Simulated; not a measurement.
A series in volume scale on ScAs

All results are calculated. Periodic Kohn-Sham DFT of a crystal at fixed atoms, scaled to volume_scale times the given cell; pressure positive in compression, energy less spherical unpolarised free atoms, largest_vzz the field gradient of largest size among the nuclei.

The cell before it is scaled or strained (space group Fm-3m, No. 225):
```
CELL_PARAMETERS angstrom
0.00000 2.74350 2.74350
2.74350 0.00000 2.74350
2.74350 2.74350 0.00000
ATOMIC_POSITIONS crystal
Sc 0.00000 0.00000 0.00000
As 0.50000 0.50000 0.50000
```

Settings of every row: method all-electron LAPW; functional PBE; relativity scalar; k mesh 10x10x10; filling fermi-dirac; smearing width 0.08 eV; basis error target 0.5 meV/atom; nucleus gaussian.

Atom start moment: 0 on all atoms.

| row | volume scale | V (Å³/atom) | energy less free atoms (eV/atom) | pressure (GPa) |
| --- | --- | --- | --- | --- |
| 1 | 0.9405 | 19.421 | -5.9764 | 5.69 |
| 2 | 0.97 | 20.03 | ? | ? |
| 3 | 1 | 20.65 | -5.9964 | -0.17 |
| 4 | 1.03 | 21.269 | -5.9911 | -2.526 |
| 5 | 1.06 | 21.889 | -5.9773 | -4.555 |

Question: what energy less free atoms and pressure should row 2 give?

Worked fit of energy less free atoms. Take u = (V_r/V)^(2/3) − 1 with V_r = 20.959 Å³ an atom, which is twice the finite (Eulerian) strain; such expansions in the strain, on which the Birch-Murnaghan equation of state is built, carry the rest volume and the bulk modulus. The shown rows have u = 0.05212, 0.00995, -0.00974, -0.02853. Least squares give energy less free atoms = −5.99489 − 0.2728 × u + 12.039 × u² eV/atom; a straight line predicts inner rows, each left out in turn, worse (root mean square 0.012 against 2.5e-05 eV/atom). All shown rows lie on it to the printed digit. Its lowest point lies at u = 0.0113, or V = 20.61 Å³ an atom, and the curvature there gives the bulk modulus at fixed shape and fractions, B = (4/9)(1 + u)² E″(u)/V = 85.1 GPa. The withheld row has u = 0.03069, so the fit gives −5.99489 − 0.2728 × (0.03069) + 12.039 × (0.03069)² = -5.9919 eV/atom.

The calculation gave -5.9919 eV/atom. The fit meets it to the printed digit.

Worked fit of pressure. Take u = (V_r/V)^(2/3) − 1 with V_r = 20.959 Å³ an atom, which is twice the finite (Eulerian) strain; such expansions in the strain, on which the Birch-Murnaghan equation of state is built, carry the rest volume and the bulk modulus. The shown rows have u = 0.05212, 0.00995, -0.00974, -0.02853. Least squares give pressure = −1.3908 + 119.719 × u + 309.54 × u² GPa; a straight line predicts inner rows, each left out in turn, worse (root mean square 0.31 against 0.003 GPa). The rows lie off it by 0.000, -0.001, 0.001, -0.001. The pressure vanishes at u = 0.0113, or V = 20.61 Å³ an atom, and there the bulk modulus at fixed shape and fractions is B = −V dP/dV = (2/3)(1 + u) dP/du = 85.4 GPa. The withheld row has u = 0.03069, so the fit gives −1.3908 + 119.719 × (0.03069) + 309.54 × (0.03069)² = 2.575 GPa.

The calculation gave 2.566 GPa. The fit lies 0.009 GPa (0.088 % of the column's range) above it; its largest miss of a shown row is 0.001 GPa.

Timing: 5 timed runs behind this (inputs of 2 atoms) took 7.8 to 12 s of wall time each (median 9.3 s), on one thread (processor not recorded). The program was a development build.
